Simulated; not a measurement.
**AgO under strain**

Computed with an electronic-structure code, DFT PBEsol, scalar-relativistic, plane waves, PAW. Settings: 420 eV cutoff, 12×12×8 k-mesh, Gaussian smearing of 0.10 eV, no spin polarisation.

Reference structure (relaxed):

```yaml
crystal:
  lattice:
    - [2.47467, 2.47467, 0.00000]
    - [-2.47467, 2.47467, 0.00000]
    - [0.00000, 0.00000, 4.94934]
  atoms:
    - { symbol: Ag, position: [0.00000, 0.00000, 0.00000] }
    - { symbol: Ag, position: [0.50000, 0.50000, 0.50000] }
    - { symbol: O, position: [0.50000, 0.00000, 0.25000] }
    - { symbol: O, position: [0.00000, 0.50000, 0.75000] }
```

Deformation: shear that moves c along a by the strain times its height over the a-b plane, the cell held and the atoms relaxed, all within the symmetry that the strain leaves. Energies are extrapolated to zero smearing. The crystal is soft along this strain: near the reference the energy changes by no more than the mesh and smearing resolve.

(1) Give the structure at +3.0 %.

## Answers

(1)
```yaml
crystal:
  lattice:
    - [2.47467, 2.47467, 0.00000]
    - [-2.47467, 2.47467, 0.00000]
    - [0.10499, 0.10499, 4.94934]
  atoms:
    - { symbol: Ag, position: [0.00840, 0.00000, 0.99974] }
    - { symbol: Ag, position: [0.50840, 0.50000, 0.49974] }
    - { symbol: O, position: [0.49160, 0.00000, 0.25026] }
    - { symbol: O, position: [0.99160, 0.50000, 0.75026] }
```
Space group Cm (8), -0.5 meV/atom over the relaxed crystal.

Wall-clock times with 4 atoms in the input, where recorded: PBEsol single point, 21 s; PBEsol relaxation (4 runs), 2.4 to 3.3 min each. They ran on one thread (processor not recorded). Each time covers all that its run computed. The program was a development build.
